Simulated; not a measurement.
# Sb: relaxation of cell and atoms with PBEsol

Sb:

```
Sb
1.0
    -4.03001    4.03001    2.02549
     4.03001   -4.03001    2.02549
     4.03001    4.03001   -2.02549
Sb
4
Cartesian
  1.2192 5.2492 0.0000
  2.8108 1.2192 0.0000
  2.8108 -1.2192 2.0255
  1.2192 2.8108 2.0255
```

This isn't the form of Sb at room conditions, which is rhombohedral.

```json
{"Program": "unnamed code", "Task": "relaxation of cell and atoms", "Functional": "PBEsol", "Potentials or basis": "built-in PAW", "Cutoff": "420 eV (not typed: the program's choice for these potentials)", "k mesh": "7 × 7 × 7", "Occupations": "fermi-dirac, width 0.05 eV", "Spin": "no spin polarisation", "Target pressure": "10 GPa", "Target pressure (GPa)": "10"}
```

* Relaxed volume: 25.34 Å³/atom
* Relaxed cell: a = 5.088 Å, b = 5.088 Å, c = 5.088 Å, α = 109.47°, β = 109.47°, γ = 109.47°
* Space group after relaxing (to 0.05 Å): Pm-3m (No. 221)
* Energy change on relaxing (the enthalpy is what falls): -150.5 meV/atom
* Ionic steps: 26
* Pressure after relaxing: 10.0 GPa
* Band gap on the k mesh: none (metal or under the smearing width)

The path:
```tsv
step	energy change (eV)	largest force (eV/Å)	volume (Å³)
1	0.0000	0.0440	131.58
2	0.3834	0.1369	113.83
3	0.5282	0.0098	110.19
4	0.5048	0.0179	110.28
5	0.6092	0.1005	108.14
6	0.7650	0.0307	105.20
7	0.7499	0.3340	102.18
8	0.7231	0.5254	98.84
9	0.4821	0.2804	98.75
10	0.5628	0.1053	95.71
11	0.5268	0.0173	96.19
12	0.5073	0.0093	96.50
13	0.5105	0.0005	96.44
14	0.3110	0.0069	96.44
15	0.2023	0.0436	96.44
16	-0.0050	0.2085	98.71
17	-0.1169	0.3687	97.51
18	-0.4010	0.2135	100.46
19	-0.5880	0.0626	101.42
20	-0.6047	0.0173	101.48
21	-0.5937	0.0040	101.29
22	-0.5959	0.0009	101.32
23	-0.5985	0.0008	101.32
24	-0.6014	0.0002	101.37
25	-0.6020	0.0001	101.38
26	-0.6020	0.0001	101.38
```

Final structure:
```cif
data_structure
_symmetry_space_group_name_H-M 'P 1'
_symmetry_Int_Tables_number 1
_cell_length_a 5.0877
_cell_length_b 5.0877
_cell_length_c 5.0877
_cell_angle_alpha 109.471
_cell_angle_beta 109.471
_cell_angle_gamma 109.473
_cell_volume 101.38
loop_
_atom_site_label
_atom_site_type_symbol
_atom_site_fract_x
_atom_site_fract_y
_atom_site_fract_z
_atom_site_occupancy
Sb1 Sb 0.74998 0.24998 0.99997 1
Sb2 Sb 0.24998 0.25002 0.50000 1
Sb3 Sb 0.25002 0.75002 0.00003 1
Sb4 Sb 0.75002 0.74998 0.50000 1
```

Levels at points of the mesh, in eV from the Fermi level:
```csv
k point,band 28,band 29,band 30,band 31,band 32,band 33
"(0.00, 0.00, 0.00)",-4.31,-4.31,-4.31,1.50,1.50,1.50
```

Wall time 2.1 min on 2 threads of Arm Neoverse V2, with other jobs on the host, peak memory 0.52 GiB.

Caveat: the volume moved by over 15 %; the plane-wave basis is chosen anew once the cell has moved, so the energies of steps on either side of that aren't comparable; the PAW data sets come from PBE, with cores solved anew for the run's functional, which leaves a small shift of forces and pressure. Spin-orbit coupling is left out, which matters for the levels of Sb.
